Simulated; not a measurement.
## W3O8: energy along a strain

W3O8, Cmmm, a = 6.482 Å, b = 10.208 Å, c = 3.782 Å. The structure is a COD entry; whether it is the stable form wasn't checked. The program: PBEsol, PAW, 420 eV, Γ-centred 8×8×10 mesh on 11 atoms, Gaussian smearing 0.15 eV; no spin polarisation. Cell vectors (Å): 3.241 -5.104 0.000; 3.241 5.104 0.000; 0.000 0.000 3.782. The cell is strained by x per cent times the pattern (1 -1 0 0 0 0) in the order xx yy zz yz xz xy (engineering shears), with fractional coordinates held. y is the free energy over the start, V0 = 11.374 Å³/atom.

```
x (%) y (meV/atom)
-2.00             ?
-1.50          4.12
-1.00          1.82
-0.50          0.42
 0.00          0.00
 0.50          0.60
 1.00          2.27
 1.50          5.03
 1.75          6.84
 2.00          8.92
```

Q: Fit y = c1 x + c2 x² + c3 x³ to the other rows, get the stiffness along the pattern, and predict the missing energy.

A: Least squares on the rows shown. y = 0.1746 x + 2.034 x² + 0.05535 x³. The clamped-ion stiffness p·C·p = 2 × 20.34 eV × 160.2 / 11.374 Å³ = 573 GPa; c1 is there for the stress left in the start, which by itself gives a slope of 0.17 meV/atom per %. At x = -2.00 the fit asked for gives 7.34 meV/atom. The run gave 7.34 meV/atom, the same to the digits shown.

Spin–orbit coupling is left out, which can shift energies with elements as heavy as these.

Cost: 10 runs of about 12 core-minutes in all, on Arm Neoverse V2 (shared hosts).